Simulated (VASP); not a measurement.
BaCd2P2: equation of state with PBE

The system is BaCd2P2.

```
CELL_PARAMETERS angstrom
4.43720 0.00000 0.00000
-2.21860 3.84273 0.00000
0.00000 0.00000 7.61485
ATOMIC_POSITIONS crystal
Ba 0.00000 0.00000 0.00000
Cd 0.33333 0.66667 0.63031
Cd 0.66667 0.33333 0.36969
P 0.33333 0.66667 0.26843
P 0.66667 0.33333 0.73157
```

The cell comes from a database or a generator and needn't be the stable form of this composition.

```json
{"Program": "VASP 6.6.1", "Task": "equation of state", "Functional": "PBE", "Potentials or basis": "VASP PAW PBE potentials, release 64 (Ba_sv, Cd, P)", "Cutoff": "520 eV", "k mesh": "7 × 7 × 4", "Occupations": "fermi-dirac, width 0.05 eV", "Spin": "no spin polarisation", "Further INCAR settings": "ALGO = Normal; EDIFF = 1e-07; NBANDS = 30"}
```

* Equilibrium volume: 26.33 Å³/atom
* Bulk modulus at fixed shape and positions: 53 GPa
* Pressure derivative of the bulk modulus: 4.6

Energy against volume, from the lowest point:
```
volume (Å³/atom)  energy (meV/atom)
          24.410              26.38
          24.929              13.44
          25.449               5.04
          25.968               0.71
          26.487               0.00
          27.007               2.55
          27.526               8.02
```

All runs of the series together: 9.3 min on 1 thread of Intel(R) Xeon(R) Platinum 8559C (Emerald Rapids), on a shared host.

Caveat: the cell was scaled at fixed shape and fractional positions, which overstates the stiffness of a crystal with free parameters, most of all of layers and chains. The run has no spin-orbit coupling, so splittings on Ba are missing.
